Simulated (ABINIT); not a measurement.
NbC (Niobocarbide):

```
Nb C
1.0
     0.00000    2.23455    2.23455
     2.23455    0.00000    2.23455
     2.23455    2.23455    0.00000
Nb C
1 1
Direct
  0.00000 0.00000 0.00000
  0.50000 0.50000 0.50000
```

Program: ABINIT 10.8.3 (patched build). Alike in all runs: cell as given; smearing fermi-dirac 0.05 eV. Hardware: 1 thread of Arm Neoverse V2, on a shared host.

Question: Order these runs on this cell by their wall time, lowest first.
A. task band structure; level BP86; potentials or basis JTH PAW PBE v2.0; spin SOC, no magnetisation; k mesh 10 × 10 × 10; cutoff (eV) 544; fine-grid cutoff 1088.46 eV; mesh quality not flagged
B. task band structure; level revPBE; potentials or basis JTH PAW PBE v2.0; spin off; k mesh 10 × 10 × 10; cutoff (eV) 544; fine-grid cutoff 1088.46 eV; mesh quality not flagged
C. task band structure; level PBEsol; potentials or basis PseudoDojo NC SR PBEsol v0.4.1 standard; spin off; k mesh 10 × 10 × 10; cutoff (eV) 1116; mesh quality not flagged
D. task single point; level PBEsol; potentials or basis JTH PAW PBE v2.0; spin off; k mesh 6 × 6 × 6; cutoff (eV) 544; fine-grid cutoff 1088.46 eV; mesh quality coarse

Answer: D (9.7 s), B (31 s), C (62 s), A (160 s).

Caveats: some runs use coarse meshes.

Runs at the PBE level aren't shown here.
